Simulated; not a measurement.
Level of theory: DFT PBE, scalar-relativistic, plane waves, PAW. Settings: cutoff 420 eV, Γ-centred meshes spaced at most about 0.3 Å⁻¹ (2π included), Gaussian smearing. No spin polarisation.

All energies are static (0 K, no zero-point motion).

Question: Order these relaxed structures of La2S3 by energy, lowest first, with the energy over the lowest of them.
A.

```cif
data_structure
_symmetry_space_group_name_H-M 'Fmmm'
_symmetry_Int_Tables_number 69
_cell_length_a 7.4414
_cell_length_b 8.6136
_cell_length_c 16.9019
_cell_angle_alpha 90.000
_cell_angle_beta 90.000
_cell_angle_gamma 90.000
_cell_volume 1083.36
loop_
_atom_site_label
_atom_site_type_symbol
_atom_site_symmetry_multiplicity
_atom_site_Wyckoff_symbol
_atom_site_fract_x
_atom_site_fract_y
_atom_site_fract_z
_atom_site_occupancy
La1 La 8 i 0.00000 0.00000 0.15750 1
S1 S 4 a 0.00000 0.00000 0.00000 1
S2 S 8 c 0.00000 0.25000 0.25000 1
```

B.

```cif
data_structure
_symmetry_space_group_name_H-M 'Pnma'
_symmetry_Int_Tables_number 62
_cell_length_a 7.6229
_cell_length_b 4.1625
_cell_length_c 15.8958
_cell_angle_alpha 90.000
_cell_angle_beta 90.000
_cell_angle_gamma 90.000
_cell_volume 504.38
loop_
_atom_site_label
_atom_site_type_symbol
_atom_site_symmetry_multiplicity
_atom_site_Wyckoff_symbol
_atom_site_fract_x
_atom_site_fract_y
_atom_site_fract_z
_atom_site_occupancy
La1 La 4 c 0.14649 0.25000 0.79500 1
La2 La 4 c 0.76407 0.25000 0.45605 1
S1 S 4 c 0.37123 0.25000 0.43261 1
S2 S 4 c 0.14534 0.25000 0.21957 1
S3 S 4 c 0.48811 0.75000 0.10942 1
```

C.

```cif
data_structure
_symmetry_space_group_name_H-M 'P6/mmm'
_symmetry_Int_Tables_number 191
_cell_length_a 7.4985
_cell_length_b 7.4985
_cell_length_c 3.8358
_cell_angle_alpha 90.000
_cell_angle_beta 90.000
_cell_angle_gamma 120.000
_cell_volume 186.78
loop_
_atom_site_label
_atom_site_type_symbol
_atom_site_symmetry_multiplicity
_atom_site_Wyckoff_symbol
_atom_site_fract_x
_atom_site_fract_y
_atom_site_fract_z
_atom_site_occupancy
La1 La 2 d 0.33333 0.66667 0.50000 1
S1 S 3 f 0.50000 0.00000 0.00000 1
```

Answer: B (0 meV/atom), C (125 meV/atom), A (855 meV/atom). Forms: B Pnma; C P6/mmm; A Fmmm. Counting S atoms around La (those within 1.25 times the shortest such distance or 1.15 times the sum of covalent radii; a slash parts the counts of unlike sites): B has La 7/8; C has La 6; A has La 3. Origin: A and C, invented; B, reached from a Materials Project cell.

Cells relaxed within their symmetry can be saddle points. Some structure types and database cells were kept out of the candidates from the start, so a known form may be missing.
